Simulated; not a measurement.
## Does relaxation matter for the field gradients of Mg5Rh2?

Start: a structure deposited in the COD, atoms as given.

Space group P6_3/mmc (No. 194); a = 8.5360, c = 8.0250 Å, γ = 120.00°.

| site | Wyckoff | site symmetry | x | y | z |
| --- | --- | --- | --- | --- | --- |
| Mg1 | 2a | -3m. | 0.0000 | 0.0000 | 0.0000 |
| Mg3 | 6h | mm2 | 0.4670 | 0.9340 | 0.2500 |
| Mg9 | 12k | .m. | 0.1960 | 0.3920 | 0.9390 |
| Rh21 | 2d | -6m2 | 0.3333 | 0.6667 | 0.7500 |
| Rh23 | 6h | mm2 | 0.1200 | 0.2400 | 0.2500 |

One atom of each set is listed.

Computed with an electronic-structure code: DFT, PBE, plane waves and PAW, scalar-relativistic, 420 eV cutoff, Γ-centred 5×5×4 k-points, Fermi–Dirac smearing 0.05 eV.

The largest force at the start is 0.47 eV/Å. Relaxing the ions at fixed cell moves them by 0.113 Å at most (atom 5, Mg) and 0.068 Å rms.

| site | moved (Å) | first shell before | first shell after | V_zz before (10²¹ V/m²) | η before |
| --- | --- | --- | --- | --- | --- |
| Mg1 | 0.000 | 6 Rh at 2.68 Å, 6 Mg at 2.94 Å | 6 Rh at 2.69 Å, 6 Mg at 2.88 Å | -1.44 | 0.00 |
| Mg3 | 0.113 | 3 Rh at 2.76–2.95 Å, 10 Mg at 3.02–3.42 Å | 3 Rh at 2.73–3.07 Å, 10 Mg at 3.10–3.23 Å | -2.92 | 0.58 |
| Mg9 | 0.065 | 4 Rh at 2.53–2.95 Å, 8 Mg at 2.94–3.20 Å; also 2 Mg at 3.52 Å | 4 Rh at 2.58–2.90 Å, 8 Mg at 2.88–3.20 Å; also 2 Mg at 3.63 Å | -1.56 | 0.58 |
| Rh21 | 0.000 | 9 Mg at 2.53–2.95 Å | 9 Mg at 2.58–3.07 Å | -2.53 | 0.00 |
| Rh23 | 0.019 | 10 Mg at 2.68–2.95 Å, 2 Rh at 3.07 Å | 10 Mg at 2.69–2.90 Å, 2 Rh at 3.11 Å | -7.19 | 0.36 |

(1) How do the gradients change?

Answers

(1) 

```
site  V_zz after  η after  change of V_zz
 Mg1       -1.40     0.00           +0.04
 Mg3       -3.23     0.46           -0.31
 Mg9       -1.41     0.68           +0.15
Rh21       -1.44     0.00           +1.09
Rh23       -6.65     0.23           +0.54
```

The largest change of V_zz is on Rh21, from -2.53 to -1.44. In per cent, |V_zz| changes by +11 on Mg, -43 to -7 on Rh (all sites that start above 2).

The run finds no gap above 0.1 eV (a metal, or nearly one), so the gradients can move by 10 % or more with the k-mesh. Without spin–orbit coupling (the program notes it for Rh) the gradients can shift by some per cent, and by up to a factor of two, as the program warns. With these PAW files V_zz is typically within 2 to 3 % of all-electron values, but misses above 10 % occur on Rh.

Of two timed runs behind this (inputs of 28 atoms), the shorter needed 70 s of wall time and the longer 3 min, on 4 threads of Arm Neoverse N1. Launch command: `dft run input.yaml --threads 4 --pin off --max-ram 8192MiB --backend cpu --events-out ev --progress --plain --runs-dir out`. The hosts were shared, and the program was a development build.
